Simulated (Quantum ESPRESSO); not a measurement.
Ga2Cu:

```
Ga Cu
1.0
     2.83000    0.00000    0.00000
     0.00000    2.83000    0.00000
     0.00000    0.00000    5.83900
Ga Cu
2 1
Direct
  0.50000 0.50000 0.70500
  0.50000 0.50000 0.29500
  0.00000 0.00000 0.00000
```

| Quantity | Value |
| --- | --- |
| Program | Quantum ESPRESSO 7.5 |
| Task | single point |
| Functional | PBE |
| Potentials or basis | SSSP 1.3 efficiency PBE |
| Cutoff | 952 eV |
| Density cutoff | 7619 eV |
| k mesh | 9 × 9 × 5 |
| Occupations | fermi-dirac, width 0.05 eV |
| Spin | no spin polarisation |

On this cell: pressure 1.1 GPa; largest force 0.935 eV/Å; band gap on the k mesh none (metal or under the smearing width).

The same run follows on a disturbed copy (atoms moved at random, drawn with an rms of 0.05 Å):

```
Ga Cu
1.0
     2.83000    0.00000    0.00000
     0.00000    2.83000    0.00000
     0.00000    0.00000    5.83900
Ga Cu
2 1
Direct
  0.50255 0.49491 0.70739
  0.51558 0.50447 0.29534
  0.98466 0.98932 0.99614
```

Q: What does the disturbed cell give?

A: The energy (extrapolated to zero smearing) moves by -0.4 meV/atom; pressure 1.2 GPa; largest force 0.880 eV/Å; band gap on the k mesh none (metal or under the smearing width).

Forces on the atoms (eV/Å):
```
Ga  -0.091 -0.036  0.741
Ga  -0.084 -0.038 -0.876
Cu   0.175  0.074  0.134
```

Stress tensor (GPa, compression positive):
```
 0.48  0.07 -0.15
 0.07  0.53 -0.15
-0.15 -0.15  2.72
```

Time and hardware: of two timed runs behind this (PBE single point; inputs of 3 atoms), the shorter took 2.4 min of wall time and the longer 8.3 min, on one thread of Arm Neoverse V1. Launch command of the longer: `OMP_NUM_THREADS=1 pw.x -in pw.in > pw.out`. The hosts were shared with other jobs.
